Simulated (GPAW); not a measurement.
Set up this calculation in GPAW 26.7.0, as an ASE script.

```yaml
Task: band structure
Functional: PBEsol
Potentials_or_basis: PAW data sets generated in the run's folder for this functional
Cutoff: 800 eV
Basis: pw
k_mesh: 8 × 8 × 7
Occupations: fermi-dirac, width 0.05 eV
Spin: collinear spin, ferromagnetic start
Starting_moments: "[3.0, 0.0, 0.0] μB"
Maxiter: 150
Band_path: GMKGALHA,LM,KH
Band_points: 80
```

CrB2:

```
Cr B
1.0
     2.97000    0.00000    0.00000
    -1.48500    2.57210    0.00000
     0.00000    0.00000    3.07000
Cr B
1 2
Direct
  0.00000 0.00000 0.00000
  0.66667 0.33333 0.50000
  0.33333 0.66667 0.50000
```

The input as run:

run.py

```python
from ase import Atoms
from ase.dft.bandgap import bandgap
from ase.io import write
from ase.units import GPa
from gpaw import GPAW, PW, setup_paths

setup_paths.insert(0, '.')

atoms = Atoms(['Cr', 'B', 'B'],
              cell=[[2.97, 0.0, 0.0],
                    [-1.485, 2.5720954492, 0.0],
                    [0.0, 0.0, 3.07]],
              scaled_positions=[[0.0, 0.0, 0.0],
                                [0.6666666667, 0.3333333333, 0.5],
                                [0.3333333333, 0.6666666667, 0.5]],
              pbc=True)
atoms.set_initial_magnetic_moments([3.0, 0.0, 0.0])

calc = GPAW(mode=PW(800),
            xc='PBEsol',
            kpts={'size': (8, 8, 7), 'gamma': True},
            occupations={'name': 'fermi-dirac', 'width': 0.05},
            nbands=16,
            convergence={'density': 1e-05, 'energy': 1e-05},
            maxiter=150,
            txt='gpaw.txt')
atoms.calc = calc
energy = atoms.get_potential_energy()
forces = atoms.get_forces()
stress = atoms.get_stress()
calc.write('gs.gpw')
write('result.traj', atoms)
print(f'Energy: {energy:.6f} eV')
print('Forces (eV/A):')
print(forces.round(4))
print('Stress (GPa):', (stress / GPa).round(3))
print('Moments:', calc.get_magnetic_moments().round(3))
print('Fermi level:', round(calc.get_fermi_level(), 4), 'eV')
print(f'Gap: {bandgap(calc)[0]:.4f} eV, direct: {bandgap(calc, direct=True)[0]:.4f} eV')

path = atoms.cell.bandpath('GMKGALHA,LM,KH', npoints=80, eps=1e-4)
bs_calc = calc.fixed_density(kpts=path, symmetry='off', nbands=25,
                             convergence={'bands': 'CBM+6.0', 'eigenstates': 1e-6}, txt='bands.txt')
bs = bs_calc.band_structure()
bs.write('bs.json')
print(f'Gap on the path: {bandgap(bs_calc)[0]:.4f} eV')
```

Potentials or basis: PAW data sets generated in the run's folder for this functional, pw.

Run with:

```bash
$ gpaw-setup -f PBEsol B Cr
$ OMP_NUM_THREADS=1 python run.py
```

Results of the run:

The pressure is -9.8 GPa, the band gap along the path is none (metal or under the smearing width) and the net moment is 1.18 μB per cell. The site moments are Cr +1.15; B -0.01 μB.

Caveat: a cell with one magnetic atom can't hold antiferromagnetic order, which such compounds often take.

Wall time 44 s on 1 thread of Intel(R) Xeon(R) 6975P-C (Granite Rapids) (shared host), peak memory 0.31 GiB.
